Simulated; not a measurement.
**Relativistic treatment of ZrHg3**

```xyz
4
Lattice="4.3652 0.0000 0.0000 0.0000 4.3652 0.0000 0.0000 0.0000 4.3652" Properties=species:S:1:pos:R:3 pbc="T T T"
Zr    0.0000    0.0000    0.0000
Hg    0.0000    2.1826    2.1826
Hg    2.1826    0.0000    2.1826
Hg    2.1826    2.1826    0.0000
```

Atoms are numbered in the order listed.

The conventional cell has a = 4.365 Å, b = 4.365 Å, c = 4.365 Å, α = 90.00°, β = 90.00°, γ = 90.00°. Zr (atom 1) has 12 Hg at 3.09 Å as nearest neighbours. Hg (atom 2) is surrounded by 4 Zr at 3.09 Å and 8 Hg at 3.09 Å.

The geometry is COD entry 1522700, unchecked; take it as a test cell.

One fixed cell is solved with PBE by all-electron LAPW under different relativistic treatments. Pressure is positive in compression.

Numerical set-up: a Γ-centred 8×8×8 k mesh, Fermi–Dirac smearing of 0.05 eV, basis error target 0.5 meV/atom, no spin polarisation.

| setting | P (GPa) |
| --- | --- |
| scalar-relativistic | 5.41 |
| non-relativistic | ? |
| with spin–orbit coupling | ? |
| scalar-relativistic, point nuclei | 5.41 |

Task: Give the missing entry: row "non-relativistic", column "P (GPa)".

Result: 18.89.

Task: Fill in "P (GPa)" for the row "with spin–orbit coupling".

Result: 4.10.

Cost: 4 timed runs behind this (inputs of 4 atoms) took 69 s to 15 min of wall time each, on one thread of Arm Neoverse V2 or Intel Xeon at 2.7 GHz. Launch command of the longest: `dft run input.yaml --threads 1 --pin off --max-ram 4096MiB --backend cpu --events-out ev --progress --plain --runs-dir out`. The hosts were shared, and the program was a development build.
